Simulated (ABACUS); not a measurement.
# Ta2C (P-3m1) in ABACUS: a series of runs

One crystal, Ta2C, is run at these levels: PBE; tasks: single point.

All numbers are computed with ABACUS 3.10.1; they aren't measurements. Logs are shortened: lines on timing, memory, paths and dates and some standing lists are left out, and cuts for length are marked.

**1. The structure**

The structure is trigonal, space group P-3m1 (No. 164). Conventional cell: a = 3.106 Å, b = 3.106 Å, c = 4.946 Å, α = 90.00°, β = 90.00°, γ = 120.00°. Around Ta (site symmetry 3m) lie 3 C at 2.18 Å. Around C (site symmetry -3m) lie 6 Ta at 2.18 Å.

**2. Single point, PBE**

File INPUT:

```
INPUT_PARAMETERS
suffix              Ta2C
calculation         scf
basis_type          lcao
pseudo_dir          ./
orbital_dir         ./
symmetry            1
dft_functional      pbe
ecutwfc             100
pseudo_rcut         10
nspin               1
nbands              19
ks_solver           genelpa
smearing_method     fd
smearing_sigma      0.00367493
scf_thr             1e-07
scf_nmax            100
mixing_type         broyden
mixing_beta         0.7
cal_force           1
cal_stress          1
out_mul             1
```

File STRU:

```
ATOMIC_SPECIES
Ta 180.9479 Ta.upf
C 12.0110 C.upf

NUMERICAL_ORBITAL
Ta_confined-atom_7au_3s2p2d1f.orb
C_confined-atom_6au_2s2p1d.orb

LATTICE_CONSTANT
1.8897261246

LATTICE_VECTORS
3.1059000000 0.0000000000 0.0000000000
-1.5529500000 2.6897883016 0.0000000000
0.0000000000 0.0000000000 4.9464000000

ATOMIC_POSITIONS
Direct

Ta
0.0
2
0.6666666667 0.3333333333 0.7479900000 1 1 1
0.3333333333 0.6666666667 0.2520100000 1 1 1

C
0.0
1
0.0000000000 0.0000000000 0.0000000000 1 1 1
```

File KPT:

```
K_POINTS
0
Gamma
10 10 6 0 0 0
```

Potentials or basis: PseudoDojo NC SR 0.4.1 PBE standard, DZP LCAO (the cutoffs set its grid).

Run with:

```bash
$ OMP_NUM_THREADS=1 mpirun -np 4 abacus > log
```

running log:

```text
ABACUS v3.10.1

               Atomic-orbital Based Ab-initio Computation at UStc

 ------------------------------------------------------------------------------------

 READING GENERAL INFORMATION
                           global_out_dir = OUT.Ta2C/
                           global_in_card = INPUT
                               pseudo_dir = ./
                              orbital_dir = ./
                                    DSIZE = 4
                                    GSIZE = 1

 READING UNITCELL INFORMATION
                                    ntype = 2
                  lattice constant (Bohr) = 1.88973
              lattice constant (Angstrom) = 1

 READING ATOM TYPE 1
                               atom label = Ta
                      L=0, number of zeta = 3
                      L=1, number of zeta = 2
                      L=2, number of zeta = 2
                      L=3, number of zeta = 1
             number of atom for this type = 2

 READING ATOM TYPE 2
                               atom label = C
                      L=0, number of zeta = 2
                      L=1, number of zeta = 2
                      L=2, number of zeta = 1
             number of atom for this type = 1

                        TOTAL ATOM NUMBER = 3
DIRECT COORDINATES
    atom                   x                   y                   z     mag                  vx                  vy                  vz
taud_Ta1            0.6666666667        0.3333333333        0.7479900000  0.0000        0.0000000000        0.0000000000        0.0000000000
taud_Ta2            0.3333333333        0.6666666667        0.2520100000  0.0000        0.0000000000        0.0000000000        0.0000000000
taud_C1            0.0000000000        0.0000000000        0.0000000000  0.0000        0.0000000000        0.0000000000        0.0000000000

                          Volume (Bohr^3) = 278.863
                             Volume (A^3) = 41.3232

 Lattice vectors: (Cartesian coordinate: in unit of a_0)
              +3.1059                  +0                  +0
             -1.55295            +2.68979                  +0
                   +0                  +0             +4.9464
 Reciprocal vectors: (Cartesian coordinate: in unit of 2 pi/a_0)
            +0.321968           +0.185888                  -0
                   -0           +0.371776                  -0
                   +0                  -0           +0.202167
 The esolver type has been set to : ksdft_lcao

                PAO radial cut off (Bohr) = 10

 Read in pseudopotential file is Ta.upf
                     pseudopotential type = NC
          exchange-correlation functional = PBE
                 nonlocal core correction = 1
                        valence electrons = 13
                                     lmax = 3
                           number of zeta = 4
                     number of projectors = 8
                           L of projector = 0
                           L of projector = 0
                           L of projector = 1
                           L of projector = 1
                           L of projector = 2
                           L of projector = 2
                           L of projector = 3
                           L of projector = 3
                PAO radial cut off (Bohr) = 10

 Read in pseudopotential file is C.upf
                     pseudopotential type = NC
          exchange-correlation functional = PBE
                 nonlocal core correction = 1
                        valence electrons = 4
                                     lmax = 1
                           number of zeta = 2
                     number of projectors = 4
                           L of projector = 0
                           L of projector = 0
                           L of projector = 1
                           L of projector = 1
     initial pseudo atomic orbital number = 24

 SETUP THE ELECTRONS NUMBER
            electron number of element Ta = 13
      total electron number of element Ta = 26
             electron number of element C = 4
       total electron number of element C = 4
            AUTOSET number of electrons:  = 30
                           occupied bands = 15
                                   NLOCAL = 65
                                   NBANDS = 19
                                   NBANDS = 19
                                   NLOCAL = 65

%%%%%%%%%%%%%%%%%%%%%%%%%%%%%%%%%%%%%%%%%%%%%%%%%%%%%%%%%%%%%%%%%%%%%%%%%%%%%%%%%%%%%%%%%%%%%%%%%%%%%%%%%%
 Warning: the number of valence electrons in pseudopotential > 5 for Ta: [Xe] 4f14 5d3 6s2
 Pseudopotentials with additional electrons can yield (more) accurate outcomes, but may be less efficient.
 If you're confident that your chosen pseudopotential is appropriate, you can safely ignore this warning.
%%%%%%%%%%%%%%%%%%%%%%%%%%%%%%%%%%%%%%%%%%%%%%%%%%%%%%%%%%%%%%%%%%%%%%%%%%%%%%%%%%%%%%%%%%%%%%%%%%%%%%%%%%

 SETUP THE PLANE WAVE BASIS
 energy cutoff for charge/potential (unit:Ry) = 400
            fft grid for charge/potential = [ 40, 40, 60 ]
                        fft grid division = [ 5, 5, 3 ]
        big fft grid for charge/potential = [ 8, 8, 20 ]
                                     nbxx = 320
                                     nrxx = 24000

 SETUP PLANE WAVES FOR CHARGE/POTENTIAL
                    number of plane waves = 37781
                         number of sticks = 955

 PARALLEL PW FOR CHARGE/POTENTIAL
     PROC   COLUMNS(POT)             PW
        1            239           9447
        2            239           9447
        3            238           9440
        4            239           9447
 --------------- sum -------------------
[... 39 lines left out ...]
                                       C2 = 3
                                       C3 = 2
                                       C4 = 0
                                       C6 = 0
                                       S1 = 3
                                       S3 = 0
                                       S4 = 0
                                       S6 = 2
                              POINT GROUP = D_3d
                                       C2 = 3
                                       C3 = 2
                                       C4 = 0
                                       C6 = 0
                                       S1 = 3
                                       S3 = 0
                                       S4 = 0
                                       S6 = 2
               POINT GROUP IN SPACE GROUP = D_3d

 SETUP K-POINTS
                                    nspin = 1
                   Input type of k points = Monkhorst-Pack(Gamma)
                                   nkstot = 600
                       right hand lattice = 1
(for reciprocal lattice: )
                             BRAVAIS TYPE = 4
                     BRAVAIS LATTICE NAME = 04. Hexagonal cell
                                    ibrav = 4
                       right hand lattice = 1
(for k-lattice: )
                             BRAVAIS TYPE = 4
                     BRAVAIS LATTICE NAME = 04. Hexagonal cell
                                    ibrav = 4
                       right hand lattice = 1
                        ROTATION MATRICES = 24
                               nkstot_ibz = 72
K-POINTS REDUCTION ACCORDING TO SYMMETRY
     IBZ    DIRECT_X    DIRECT_Y    DIRECT_Z  WEIGHT  ibz2bz
       1  0.00000000  0.00000000  0.00000000  0.0017       0
       2 -0.10000000  0.10000000  0.00000000  0.0100       1
       3 -0.20000000  0.20000000  0.00000000  0.0100       2
       4 -0.30000000  0.30000000  0.00000000  0.0100       3
       5 -0.40000000  0.40000000  0.00000000  0.0100       4
       6  0.50000000  0.50000000  0.00000000  0.0050       5
[... 22 lines left out ...]
      29  0.40000000  0.50000000  0.16666667  0.0200     115
      30  0.40000000 -0.30000000  0.16666667  0.0200     116
[... 42 further k points ...]

                               nkstot now = 72
[... K-POINTS DIRECT COORDINATES: 72 rows ...]

           k-point number in this process = 72
       minimum distributed K point number = 72
[... stars of the k points ...]

[... K-POINTS CARTESIAN COORDINATES: 72 rows ...]

[... K-POINTS DIRECT COORDINATES: 72 rows ...]

 SETUP PLANE WAVES FOR WAVE FUNCTIONS
     energy cutoff for wavefunc (unit:Ry) = 100
              fft grid for wave functions = [ 40, 40, 60 ]
                    number of plane waves = 6507
                         number of sticks = 295

 PARALLEL PW FOR WAVE FUNCTIONS
     PROC   COLUMNS(POT)             PW
        1             73           1625
        2             74           1628
        3             74           1626
        4             74           1628
 --------------- sum -------------------
        4            295           6507

 SET NONLOCAL PSEUDOPOTENTIAL PROJECTORS
 SET NONLOCAL PSEUDOPOTENTIAL PROJECTORS
 max number of nonlocal projetors among all species is 8

 -------------------------------------------
 SELF-CONSISTENT
 -------------------------------------------

 SETUP SEARCHING RADIUS FOR PROGRAM TO SEARCH ADJACENT ATOMS
                  longest orb rcut (Bohr) = 7
   longest nonlocal projector rcut (Bohr) = 2.3
                     search radius (Bohr) = 18.6
              searching radius is (Bohr)) = 18.6
         searching radius unit is (Bohr)) = 1.89
                         PeriodicBoundary = 1
                        Radius(unit:lat0) = 9.84
                                   glayer = [ 5, 5, 3 ]
                             glayer_minus = [ 4, 4, 2 ]

Find the coordinate range of the input atom(unit:lat0).
                                  min_tau = [ -18.6, -10.8, -9.89 ]
                                  max_tau = [ 20.2, 12.6, 13.6 ]
                                BoxNumber = [ 9, 9, 5 ]

 SETUP EXTENDED REAL SPACE GRID FOR GRID INTEGRATION
                          real space grid = [ 40, 40, 60 ]
                 big cell numbers in grid = [ 8, 8, 20 ]
             meshcell numbers in big cell = [ 5, 5, 3 ]
                        extended fft grid = [ 12, 12, 15 ]
                dimension of extened grid = [ 33, 33, 51 ]
                            UnitCellTotal = 75
              Atom number in sub-FFT-grid = 3
    Local orbitals number in sub-FFT-grid = 65
                                ParaV.nnr = 53859
                                 init_chg = atomic

 LCAO ALGORITHM --------------- ION=   1  ELEC=   1--------------------------------

 Density error is 0.0986413158284
----------------------------------------------------------
     Energy           Rydberg                 eV
----------------------------------------------------------
 E_KohnSham     -272.2979132647      -3704.8031739096
 E_Harris       -274.3565060032      -3732.8117650140
 E_Fermi        1.3849683460         18.8434610554
----------------------------------------------------------
[... 80 lines left out ...]
 Density error is 8.36196157386e-08
----------------------------------------------------------
     Energy           Rydberg                 eV
----------------------------------------------------------
 E_KohnSham     -272.5844725499      -3708.7020130034
 E_KS(sigma->0) -272.5842027112      -3708.6983416594
 E_Harris       -272.5844708767      -3708.7019902384
 E_band         -14.4653365307       -196.8110003051
 E_one_elec     -31.9679559135       -434.9463538370
 E_Hartree      31.5177567004        428.8210793026
 E_xc           -63.5385879958       -864.4868396175
 E_Ewald        -208.5951456635      -2838.0825561634
 E_entropy(-TS) -0.0005396774        -0.0073426880
 E_descf        0.0000000000         0.0000000000
 E_exx          0.0000000000         0.0000000000
 E_Fermi        1.3523378129         18.3994998764
----------------------------------------------------------

 charge density convergence is achieved
 final etot is -3708.702013 eV
 EFERMI = 18.399499876 eV

 STATE ENERGY(eV) AND OCCUPATIONS    NSPIN == 1
 1/72 kpoint (Cartesian) = 0.0000 0.0000 0.0000 (1174 pws)
       1       -49.5716     0.00333333
       2       -49.5048     0.00333333
       3       -16.5115     0.00333333
       4       -15.8360     0.00333333
       5       -15.8360     0.00333333
       6       -15.7255     0.00333333
[... 104 lines left out ...]
       6       -16.0244      0.0100000
[... 11 lines left out ...]
      18        22.9791    1.66704e-42
      19        23.4241    2.27523e-46

[... levels at 66 further k points ...]

 correction force for each atom along direction 1 is -1.03730e-15
 correction force for each atom along direction 2 is 1.72137e-14
 correction force for each atom along direction 3 is 1.38458e-14
------------------------------------------------------------------------------------------
 TOTAL-FORCE (eV/Angstrom)
------------------------------------------------------------------------------------------
                       Ta1         0.0000000000         0.0000000000        -0.3275413890
                       Ta2         0.0000000000         0.0000000000         0.3275413890
                        C1         0.0000000000         0.0000000000         0.0000000000
------------------------------------------------------------------------------------------

----------------------------------------------------------------
 TOTAL-STRESS (KBAR)
----------------------------------------------------------------
        47.9007601073        -0.0000000000         0.0000000000
         0.0000000000        47.9007601078         0.0000000000
         0.0000000000         0.0000000000        40.4423493074
----------------------------------------------------------------
 TOTAL-PRESSURE: 45.414623 KBAR

 --------------------------------------------
 !FINAL_ETOT_IS -3708.7020130034266003 eV
 --------------------------------------------
```

It took 5.5 s on 4 MPI ranks of INTEL XEON PLATINUM 8581C at 2.30GHz (Emerald Rapids), shared host; peak memory 0.48 GiB.

What came out:

```
Free energy            : -3708.7020 eV
Pressure               : 4.5 GPa
Largest force          : 0.328 eV/Å
Band gap on the k mesh : none (metal or under the smearing width)
Mulliken charges       : Ta +0.32; C -0.63 e
```

Forces in eV/Å, atoms in the order of the input:
```
Ta   0.000  0.000 -0.328
Ta   0.000  0.000  0.328
C    0.000  0.000  0.000
```

Stress tensor (GPa, compression positive):
```
4.79 0.00 0.00
0.00 4.79 0.00
0.00 0.00 4.04
```

Levels at points of the mesh, in eV from the Fermi level:
| k point | band 12 | band 13 | band 14 | band 15 | band 16 | band 17 | band 18 | band 19 |
| --- | --- | --- | --- | --- | --- | --- | --- | --- |
| (0.00, 0.00, 0.00) | -3.66 | -3.09 | -0.04 | 0.48 | 0.48 | 1.10 | 1.10 | 2.36 |
| (0.50, 0.50, 0.00) | -4.05 | -3.73 | -1.85 | -0.33 | 3.28 | 3.41 | 4.58 | 5.02 |
| (0.00, 0.00, 0.50) | -3.89 | -1.83 | -1.65 | -0.29 | -0.29 | 2.90 | 2.90 | 3.46 |
| (0.50, 0.50, 0.50) | -3.64 | -2.55 | -1.23 | -1.06 | 1.50 | 1.52 | 4.26 | 4.78 |

Caveat: the atomic orbitals were generated for these runs and aren't a published set; Mulliken charges move with the basis; the basis of atomic orbitals isn't converged, which shifts pressures, moduli and gaps. The run has no spin-orbit coupling, so splittings on Ta are missing.

[end of part 1 of 2]
